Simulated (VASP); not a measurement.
Set up this calculation in VASP 6.6.1, as the native input.

- Task: relaxation of cell and atoms
- Functional: r2SCAN
- Dispersion: D4
- Potentials or basis: VASP PAW PBE potentials, release 64 (Ho, Rh_pv)
- Cutoff: 600 eV
- k mesh: 8 × 8 × 8
- Occupations: methfessel-paxton, width 0.1 eV
- Spin: collinear spin, ferromagnetic start
- Starting moments: [4.0, 0.6] μB
- Further INCAR settings: ALGO = Normal; EDIFF = 1e-06; IBRION = 2; EDIFFG = -0.01; NSW = 40; ISIF = 3

The structure of HoRh lies in POSCAR:

```
HoRh
1.0
    3.3880000000      0.0000000000      0.0000000000
    0.0000000000      3.3880000000      0.0000000000
    0.0000000000      0.0000000000      3.3880000000
Ho Rh
1 1
Direct
    0.0000000000      0.0000000000      0.0000000000
    0.5000000000      0.5000000000      0.5000000000
```

These files were run (other wordings do the same):

INCAR

```
SYSTEM = HoRh
  PREC = Accurate
  ENCUT = 600
  EDIFF = 1E-6
  ISMEAR = 1
  SIGMA = 0.1
  LREAL = .FALSE.
  LASPH = .TRUE.
  NELM = 100
  ALGO = Normal
  ISIF = 3
  LWAVE = .FALSE.
  LCHARG = .FALSE.
  ISPIN = 2
  MAGMOM = 4 0.6
  LORBIT = 11
  LMAXMIX = 6
  METAGGA = R2SCAN
  LMIXTAU = .TRUE.
  IVDW = 13
  VDW_S6 = 1.0
  VDW_S8 = 0.6018749
  VDW_A1 = 0.51559235
  VDW_A2 = 5.77342911
  IBRION = 2
  NSW = 40
  EDIFFG = -0.01
```

KPOINTS

```
Automatic mesh
0
G
  8 8 8
  0 0 0
```

Potentials or basis: VASP PAW PBE potentials, release 64 (Ho, Rh_pv).

Launch:

```console
$ cat potpaw_PBE.64/Ho/POTCAR potpaw_PBE.64/Rh_pv/POTCAR > POTCAR
$ mpirun -np 1 vasp_std > vasp.out
```

It gave:

```yaml
Relaxed_volume: 19.36 Å³/atom
Relaxed_cell: a = 3.383 Å, b = 3.383 Å, c = 3.383 Å, α = 90.00°, β = 90.00°, γ = 90.00°
Space_group_after_relaxing_to_0.05_Å: Pm-3m (No. 221)
Energy_gained_by_relaxing: 0.2 meV/atom
Ionic_steps: 6
Pressure_after_relaxing: 0.0 GPa
Band_gap_on_the_k_mesh: none (metal or under the smearing width)
Net_moment: 3.76 μB per cell
Site_moments: Ho +3.66; Rh -0.07 μB
Valence_electrons_inside_the_program's_atomic_spheres: Ho 18.57; Rh 13.90
Dispersion_energy_per_atom: -0.154 eV
```

Caveat: the magnetic or orbital state may not be the lowest; the PAW data sets were made with another functional, which shifts forces and pressure a little; spin-orbit coupling is left out, which moves the levels of the heavy elements; without U or exact exchange the f levels are misplaced, which can close gaps and shift moments and volumes; pairwise dispersion overbinds metals, which lowers pressure and volume.

Wall time 20 min on 1 thread of Intel(R) Xeon(R) Platinum 8488C (Sapphire Rapids), on a shared host, peak memory 0.25 GiB.
